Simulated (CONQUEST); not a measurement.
**Sn2Pt under changes of volume**

One of the cells (22.102 Å³/atom); the others are scaled copies at fixed shape and fractional positions:

```
Pt Sn
1.0
     4.54316    0.00000    0.00000
     0.00000    4.54316    0.00000
     0.00000    0.00000    6.42500
Pt Sn
2 4
Cartesian
  0.0000 0.0000 0.0000
  2.2716 2.2716 3.2125
  0.0000 2.2716 1.6062
  2.2716 0.0000 4.8187
  0.0000 2.2716 4.8187
  2.2716 0.0000 1.6062
```

* Program: CONQUEST 1.3
* Functional: PBE
* Potentials or basis: PseudoDojo NC PBE, DZP, grid of 48 × 48 × 60 points
* k mesh: 6 × 6 × 4
* Occupations: fermi-dirac, width 0.05 eV
* Spin: no spin polarisation

| volume (Å³/atom) | energy over the lowest point (meV/atom) | pressure (GPa) |
| --- | --- | --- |
| 20.776 | 135.85 | 17.3 |
| 21.218 | ? | ? |
| 21.660 | 60.38 | 10.5 |
| 22.102 | 35.30 | 7.8 |
| 22.544 | 17.10 | 5.4 |
| 22.986 | 5.74 | 3.1 |
| 23.428 | 0.00 | 1.1 |

**Question.** What does the run at 21.218 Å³/atom give?

**Answer.** Energy over the lowest point 93.25 meV/atom; pressure 13.4 GPa.

Worked out: A Birch-Murnaghan fit of order 3 (a polynomial in V^(-2/3)) to the other rows has its minimum at 23.69 Å³/atom, just outside them, with B0 = V·E''(V) = 96 GPa and B' = 4.6. It gives 93.66 meV/atom at 21.218 Å³/atom, against the run's 93.25, and -dE/dV = 13.6 GPa, against 13.4.

Energies are extrapolated to zero smearing.

Caveats: the basis of atomic orbitals isn't converged, which shifts pressures, moduli and gaps; the run breaks the cell's symmetry a little.

Cost: 7 timed runs behind this (PBE equation of state) took 82 s to 1.9 min of wall time each (median 98 s), on one thread of Intel Xeon 6975P-C (Granite Rapids). Launch command: `OMP_NUM_THREADS=1 Conquest`. The hosts were shared, so the times are rough.
